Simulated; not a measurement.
# In: properties at the relaxed cell

One table from this session's results is given with a row withheld; the runs are named, their logs left out.

Program: an electronic-structure code. Level of theory: DFT PBE, scalar-relativistic, plane waves, PAW. These are calculated values, not measurements.

### Starting point

It takes space group I4/mmm (No. 139, tetragonal). The conventional cell has a = 3.390 Å, b = 3.390 Å, c = 4.785 Å, α = 90.00°, β = 90.00°, γ = 90.00°. Around In (site symmetry 4/mmm) lie 12 In at 3.39 Å.

Structure file:

```
CELL_PARAMETERS angstrom
-1.69510 1.69510 2.39225
1.69510 -1.69510 2.39225
1.69510 1.69510 -2.39225
ATOMIC_POSITIONS crystal
In 0.00000 0.00000 0.00000
```

This cell was relaxed beforehand with the same method: volume 27.50 Å³/atom, gap on the mesh none (metal).

The first run:

Contents of input.yaml:

```yaml
crystal:
  lattice:
    - [-1.6950972261, 1.6950972261, 2.3922504068]
    - [1.6950972261, -1.6950972261, 2.3922504068]
    - [1.6950972261, 1.6950972261, -2.3922504068]
  atoms:
    - { symbol: In, position: [0.0, 0.0, 0.0] }
basis:
  ecutwfc: 420
kpoints:
  mp_grid: { grid: [18, 18, 18] }
  band_path:
    path:
      - [[0.0, 0.0, 0.0], [0.0, 0.0, 0.5], [0.25, 0.25, 0.25], [0.0, 0.5, 0.0], [0.0, 0.0, 0.0], [0.5, 0.5, -0.5], [0.37552088, 0.62447912, -0.37552088]]
      - [[-0.37552088, 0.37552088, 0.37552088], [0.0, 0.0, 0.0]]
      - [[0.0, 0.0, 0.5], [-0.25104175, 0.25104175, 0.5]]
      - [[0.5, 0.5, -0.25104175], [0.5, 0.5, -0.5]]
    npoints: 14
hamiltonian:
  xc: pbe
scf:
  occupations: { method: gaussian, width: 0.1 }
  n_extra_bands: 6
output:
  forces: true
  stress: true
  eigenvalues: true
  populations: true
  dos: { projected: true, de: 0.02, nscf_kmesh: { grid: [27, 27, 27] } }
  bader: true
```

Run with:

```
$ dft run input.yaml --threads 1 --pin off --max-ram 2560MiB --backend cpu --events-out ev --progress --plain --runs-dir out
```

Steps of the session up to this table: Electronic structure at the relaxed geometry; The cell as listed, for comparison; The cell scaled to 0.97 of its volume; Point at V/V0 = 1.03; Point at V/V0 = 0.94; The cell scaled to 1.06 of its volume; Point at V/V0 = 0.91; The cell scaled to 1.10 of its volume; The cell scaled to 0.88 of its volume.

One of the session's tables, all rows but one given; the rest of the session is left out.

It belongs to the step «Fit of the equation of state». 

| volume (Å³/atom) | energy above the lowest point (meV/atom) | pressure (GPa) |
| --- | --- | --- |
| 24.196 | 57.4 | 6.38 |
| 25.021 | ? | ? |
| 25.845 | 12.4 | 2.60 |
| 26.670 | 2.8 | 1.17 |
| 27.495 | 0.0 | -0.02 |
| 28.320 | 2.7 | -1.01 |
| 29.145 | 10.1 | -1.82 |
| 30.245 | 25.8 | -2.70 |

Q: Estimate the row for volume (Å³/atom) = 25.021 from the others.

Worked estimate for «energy above the lowest point (meV/atom)». A straight line through the neighbours (24.196, 57.4) and (25.845, 12.4) gives 57.4 + (12.4 − 57.4) × (25.021 − 24.196) / (25.845 − 24.196) = 34.9; a parabola fitted to 3 rows on both sides gives 30.6.

**Answer.** energy above the lowest point (meV/atom): 30.1; pressure (GPa): 4.32. In «energy above the lowest point (meV/atom)» the line misses by +4.8 and the parabola by +0.5.

Wall times, where recorded: PBE fixed-volume relaxation (7 runs), 7.1 to 8.1 s each on one thread of AMD EPYC 9R45 (Zen 5); PBE single point (2 runs), 4.3 to 15 s each on one thread of AMD EPYC 9R45 (Zen 5); PBE cell relaxation, 1.7 min on one thread of Arm Neoverse V1. This isn't a like-for-like benchmark. The hosts were shared, and the program was a development build.
